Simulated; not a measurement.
Crystal: YSi.

```
Y Si
1.0
     2.14330   -5.28377    0.00000
     2.14330    5.28377    0.00000
     0.00000    0.00000    3.83365
Y Si
2 2
Direct
  0.85937 0.14063 0.25000
  0.14063 0.85937 0.75000
  0.57552 0.42448 0.25000
  0.42448 0.57552 0.75000
```

The cell is a database's computed one.

| Property | Result |
| --- | --- |
| Program | unnamed code |
| Task | relaxation of cell and atoms |
| Functional | PBEsol |
| Potentials or basis | built-in PAW |
| Cutoff | 420 eV (not typed: the program's choice for these potentials) |
| k mesh | 7 × 7 × 7 |
| Occupations | fermi-dirac, width 0.05 eV |
| Spin | no spin polarisation |
| Hubbard terms | Y d U = 6.2 eV |

At the start: volume 21.71 Å³/atom.

Where does the relaxation end?

It ends after 7 steps and the volume is 23.58 Å³/atom (+8.6 %); space group Cmcm (No. 63, to 0.05 Å).

Step by step:
| step | energy change (eV) | largest force (eV/Å) | volume (Å³) |
| --- | --- | --- | --- |
| 1 | 0.0000 | 0.2702 | 86.83 |
| 2 | -0.0759 | 0.3732 | 97.67 |
| 3 | -0.1265 | 0.1672 | 94.28 |
| 4 | -0.1330 | 0.0911 | 94.17 |
| 5 | -0.1358 | 0.0041 | 94.26 |
| 6 | -0.1358 | 0.0035 | 94.32 |
| 7 | -0.1368 | 0.0036 | 94.32 |

Final structure:
```cif
data_structure
_symmetry_space_group_name_H-M 'P 1'
_symmetry_Int_Tables_number 1
_cell_length_a 5.8793
_cell_length_b 5.8793
_cell_length_c 3.9647
_cell_angle_alpha 90.000
_cell_angle_beta 90.000
_cell_angle_gamma 136.512
_cell_volume 94.32
loop_
_atom_site_label
_atom_site_type_symbol
_atom_site_fract_x
_atom_site_fract_y
_atom_site_fract_z
_atom_site_occupancy
Y1 Y 0.85959 0.14041 0.25000 1
Y2 Y 0.14041 0.85959 0.75000 1
Si1 Si 0.57950 0.42050 0.25000 1
Si2 Si 0.42050 0.57950 0.75000 1
```

Caveat: the plane-wave basis is chosen anew once the cell has moved, so the energies of steps on either side of that aren't comparable; the PAW data sets come from PBE, with cores solved anew for the run's functional, which leaves a small shift of forces and pressure; the U is typed as a test and isn't derived for this compound.

The PBEsol+U cell relaxation behind this (4 atoms in its input) took 70 s of wall time on 2 threads of AMD EPYC (Zen 3), with a peak memory of 0.55 GiB. The command was `dft run input.yaml --threads 2 --pin off --max-ram 5120MiB --backend cpu --events-out ev --progress --plain --runs-dir out`. The host was shared, so the time is rough. The program was a development build.
